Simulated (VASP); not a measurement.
Runs of VASP 6.6.1 on CoC23 (a cell with a defect). The cell holds a defect, 24 atoms: a = 7.566 Å, b = 5.044 Å, c = 5.044 Å, α = 60.00°, β = 60.00°, γ = 60.00°. 

```csv
task,level,U,fixed moment (μB),cell,k mesh,mesh quality,moment (μB),largest force (eV/Å)
single point,PBEsol+U,Co d U = 4 eV,5,as given,3 × 5 × 5,not flagged,5.00,0.04
single point,PBEsol+U,Co d U = 6 eV,5,as given,3 × 4 × 4,coarse,5.00,0.16
single point,PBEsol+U,Co d U = 4 eV,-,as given,3 × 4 × 4,coarse,(a),2.11
relaxation of the atoms,PBEsol+U,Co d U = 4 eV,5,"atoms relaxed from: atoms moved at random, drawn with an rms of 0.05 Å",3 × 4 × 4,coarse,5.00,0.03
single point,PBEsol,-,5,as given,3 × 4 × 4,coarse,5.00,0.38
```

Alike in all rows: potentials or basis VASP PAW PBE potentials, release 64 (Co, C); spin collinear, ferromagnetic start; cutoff (eV) 450; smearing gaussian 0.03 eV.

Task: Estimate the missing entries.

Result: (a) 1.00.

Caveats: some runs use coarse meshes; the PAW data sets were made with another functional, which shifts forces and pressure a little; the total moment is fixed, so each spin has its own Fermi level (some runs); the U is typed as a test and isn't derived for this compound (some runs); the moment fell far below its start of 5 μB, so a state of higher moment may lie lower in energy (some runs); the electronic state changed during the relaxation (some runs).

Wall-clock times with 24 atoms in the input: PBEsol+U single point (3 runs), 2.4 to 3.3 min each; PBEsol single point, 2.7 min; PBEsol+U relaxation, 24 min. They ran on 4 MPI ranks of Intel Xeon 6975P-C (Granite Rapids). Launch command: `mpirun -np 4 vasp_std > vasp.out`. Each time covers all that its run computed. The hosts were shared with other jobs.
